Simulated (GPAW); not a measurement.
TiSe:

```
Se Ti
1.0
     3.55900    0.00000    0.00000
    -1.77950    3.08218    0.00000
     0.00000    0.00000    6.22000
Se Ti
2 2
Direct
  0.66667 0.33333 0.75000
  0.33333 0.66667 0.25000
  0.00000 0.00000 0.50000
  0.00000 0.00000 0.00000
```

```yaml
Program: GPAW 26.7.0
Task: relaxation of cell and atoms
Functional: PBEsol
Dispersion: D3(BJ)+ATM
Potentials_or_basis: PAW data sets generated in the run's folder for this functional
Cutoff: 600 eV
Basis: pw
k_mesh: 6 × 6 × 3
Occupations: fermi-dirac, width 0.05 eV
Spin: no spin polarisation
```

At the start: pressure -5.0 GPa; volume 17.06 Å³/atom.

How do energy, volume and symmetry change on relaxing?

Over 8 steps the energy falls by 83.2 meV/atom and the volume is 15.95 Å³/atom (-6.5 %); space group P6_3/mmc (No. 194, to 0.05 Å).

Step by step:
```tsv
step	energy change (eV)	largest force (eV/Å)	pressure (GPa)	volume (Å³)
1	0.0000	0.0000	-4.97	68.23
2	-0.0184	0.0000	-4.40	67.84
3	-0.1641	0.0000	6.55	62.04
4	-0.1885	0.0000	4.78	62.72
5	-0.2800	0.0000	0.46	64.20
6	-0.3306	0.0000	-1.33	64.48
7	-0.3331	0.0000	-0.52	64.01
8	-0.3328	0.0000	0.00	63.78
```

Final structure:
```cif
data_structure
_symmetry_space_group_name_H-M 'P 1'
_symmetry_Int_Tables_number 1
_cell_length_a 3.3163
_cell_length_b 3.3163
_cell_length_c 6.6966
_cell_angle_alpha 90.000
_cell_angle_beta 90.000
_cell_angle_gamma 120.000
_cell_volume 63.78
loop_
_atom_site_label
_atom_site_type_symbol
_atom_site_fract_x
_atom_site_fract_y
_atom_site_fract_z
_atom_site_occupancy
Se1 Se 0.66667 0.33333 0.75000 1
Se2 Se 0.33333 0.66667 0.25000 1
Ti1 Ti 0.00000 0.00000 0.50000 1
Ti2 Ti 0.00000 0.00000 0.00000 1
```

Caveat: the real-space grid changes only in steps as the cell moves; pairwise dispersion overbinds metals, which lowers pressure and volume.

Cost: the GPAW run behind this (4 atoms in its input) needed 3.3 min of wall time on one thread of Arm Neoverse V1. The host was shared, so the time is rough.
